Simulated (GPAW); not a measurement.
The system is Sb.

```xyz
2
Lattice="4.5067 0.0000 0.0000 2.4472 3.7843 0.0000 2.4472 1.3318 3.5422" Properties=species:S:1:pos:R:3 pbc="T T T"
Sb    7.2061    3.9215    2.7152
Sb    2.1951    1.1946    0.8271
```

```yaml
Program: GPAW 26.7.0
Task: relaxation of cell and atoms
Functional: RPBE
Dispersion: D3(BJ)
Potentials_or_basis: the program's PAW data sets (release 1.2.1) made for this functional
Cutoff: 600 eV
Basis: pw
k_mesh: 5 × 5 × 5
Occupations: fermi-dirac, width 0.05 eV
Spin: no spin polarisation
```

At the start: pressure -12.5 GPa; volume 30.21 Å³/atom.

How do energy, volume and symmetry change on relaxing?

Over 14 steps the energy falls by 425.0 meV/atom and the volume is 22.88 Å³/atom (-24.3 %); space group R-3m (No. 166, to 0.05 Å).

The path:
| step | energy change (eV) | largest force (eV/Å) | pressure (GPa) | volume (Å³) |
| --- | --- | --- | --- | --- |
| 1 | 0.0000 | 0.1344 | -12.48 | 60.41 |
| 2 | -0.2163 | 0.4475 | -10.62 | 57.44 |
| 3 | -0.5575 | 1.9161 | 7.85 | 45.09 |
| 4 | -0.6521 | 1.2407 | -0.04 | 48.07 |
| 5 | -0.7022 | 0.9455 | -0.61 | 47.83 |
| 6 | -0.8006 | 0.2565 | 0.43 | 46.04 |
| 7 | -0.8088 | 0.0033 | 0.56 | 45.86 |
| 8 | -0.8143 | 0.0370 | -0.03 | 46.15 |
| 9 | -0.8262 | 0.1479 | -3.16 | 47.36 |
| 10 | -0.8351 | 0.1311 | -1.61 | 46.69 |
| 11 | -0.8442 | 0.0865 | -0.31 | 46.07 |
| 12 | -0.8498 | 0.0111 | 0.35 | 45.64 |
| 13 | -0.8499 | 0.0037 | 0.07 | 45.72 |
| 14 | -0.8500 | 0.0014 | 0.00 | 45.75 |

Final structure:
```yaml
crystal:
  lattice:
    - [4.18811, 0.08257, 0.05717]
    - [2.34359, 3.47199, 0.05717]
    - [2.34359, 1.27538, 3.22976]
  atoms:
    - { symbol: Sb, position: [0.75002, 0.75002, 0.75002] }
    - { symbol: Sb, position: [0.24998, 0.24998, 0.24998] }
```

Caveat: the real-space grid changes only in steps as the cell moves; the volume moved by over 15 % at a fixed basis, so the end points are rough; the volume moved by -24 % from the deposited cell, more than functionals usually miss; pairwise dispersion overbinds metals, which lowers pressure and volume.

A run of the RPBE+D3(BJ) cell relaxation behind this (2 atoms in its input) took 3.4 min of wall time on one thread of Arm Neoverse V1. The host was shared with other jobs.
